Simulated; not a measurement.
**One structure, 4 elements: LiCl, NaCl, RbCl, CsCl**

Plane-wave DFT with scalar-relativistic PAW potentials, cutoff 500 eV, Γ-centred meshes chosen by cell and gap, Gaussian smearing with energies taken to zero width. Every cell was relaxed (cell and atoms) in a run of its own, within the symmetry of its start. Functional: r2SCAN.

All members share space group Pm-3m and the same sites; only the element on one set of sites changes (Li, Na, Rb, Cs). Members needn't be the stable form of their composition. Energies over the elements, where given, are against the elements' standard states in the same functional (H₂, N₂, O₂ and halogens uncorrected, Hg as a solid). The first member:

Space group Pm-3m (No. 221). a = 3.272 Å, b = 3.272 Å, c = 3.272 Å, α = 90.00°, β = 90.00°, γ = 90.00°
```csv
atom,site,symmetry,x,y,z
Li,1a,m-3m,0.0000,0.0000,0.0000
Cl,1b,m-3m,0.5000,0.5000,0.5000
```

| compound | V (Å³/atom) | a (Å) | gap on mesh (eV) | energy over elements (eV/atom) |
| --- | --- | --- | --- | --- |
| LiCl | 17.51 | 3.272 | 5.25 | -1.767 |
| NaCl | 20.70 | 3.460 | 4.92 | -1.938 |
| CsCl | 35.44 | 4.138 | 5.91 | -2.248 |

Predict the member with Rb.

V (Å³/atom) 30.45, a (Å) 3.934, gap on mesh (eV) 5.75, energy over elements (eV/atom) -2.204. Interpolating linearly in period between Na and Cs would give 30.53 Å³/atom (0.3 % too large) and a gap of 5.58 eV, with -2.145 eV/atom over the elements. Over the whole series the volume grows at each step down the group; the gap has no steady trend; binding against the elements strengthens.

Spin-orbit coupling is left out, which matters for the bands of heavy elements.

Timing: 9 timed runs behind this needed 5.4 to 47 s of wall time each (median 9 s), on one thread of Arm Neoverse V1 or Arm Neoverse V2 (where recorded). Launch command of the longest: `dft run input.yaml --threads 1 --pin off --max-ram 2560MiB --backend cpu --events-out ev --progress --plain --runs-dir out`. Some hosts were shared with other jobs. The program was a development build.
